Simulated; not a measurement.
**ScRu (Pm-3m): electronic heat capacity and spin susceptibility from the density of states**

The calculation used DFT r2SCAN, scalar-relativistic, plane waves, PAW.

Cutoff 500 eV; k points 14×14×14 on the computed 2-atom cell (Γ-centred); Gaussian smearing, width 0.10 eV; no spin polarisation.

Relaxed cell: Pm-3m, a = 3.194 Å, b = 3.194 Å, c = 3.194 Å, α = 90.00°, β = 90.00°, γ = 90.00°, 2 atoms in the primitive cell. Whether it is the stable form of this composition wasn't checked.

The density of states at the Fermi level is 1.391 states/eV in the cell of 2 atoms (1 formula unit; both spins, tetrahedra on a 21×21×21 mesh).

**Question.** What Sommerfeld coefficient and Pauli susceptibility does this give?

**Answer.** Per formula unit N(E_F) = 1.391 states/eV. γ = (π²/3) k_B² N(E_F) N_A = 2.357 mJ/(mol K²) per state/eV, so γ = 3.3 mJ/(mol K²), a mole of formula units. χ_P = μ_B² N(E_F) N_A = 3.23×10⁻⁵ emu/mol per state/eV gives 4.5×10⁻⁵ emu/mol. This is the bare band result: a measured γ of the same phase is as a rule larger by a factor 1 + λ from phonons and spin fluctuations, the spin part of χ is larger by the Stoner factor, and a measured χ also holds orbital and core terms. N(E_F) at one energy is sensitive to the mesh where the density of states has sharp peaks.

Run time: the r2SCAN single point behind this (2 atoms in its input) needed 31 s on one thread (processor not recorded). The program was a development build.
